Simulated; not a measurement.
Input and command of a calculation (plane waves; scalar-relativistic PAW potentials unless the input names others):

```yaml
crystal:
  lattice:
    - [3.2802739015, 0.0, 0.0]
    - [-1.6401369507, 2.8408005301, 0.0]
    - [0.0, 0.0, 5.2913392517]
  atoms:
    - { symbol: Zn, position: [0.6666666667, 0.3333333333, 0.4978414812] }
    - { symbol: Zn, position: [0.3333333333, 0.6666666667, -0.0021585188] }
    - { symbol: O, position: [0.6666666667, 0.3333333333, 0.8771585188] }
    - { symbol: O, position: [0.3333333333, 0.6666666667, 0.3771585188] }
basis:
  ecutwfc: 420
kpoints:
  mp_grid: { grid: [9, 9, 6] }
hamiltonian:
  xc: pbe
scf:
  max_iter: 75
output:
  forces: true
  eigenvalues: true
  stress: true
```

```bash
dft run input.yaml --threads 1 --pin off --max-ram 2560MiB --backend cpu --events-out ev --progress --plain --runs-dir out
```

Q: Will this input run?

A: The program refuses it, because of no occupation method (scf.occupations: {"method": "gaussian", "width": 0.02} → not typed). With the sound run's settings it is accepted.

Abridged log:
```
Error: YAML parse error: `scf.occupations.method` is required: fixed only where the cell keeps a band gap throughout the run, explicit beside scf.occupations.values (under evaluate: without them), else a smearing such as fermi_dirac (scf.occupations.width is optional; its entry in the input reference gives the default)
```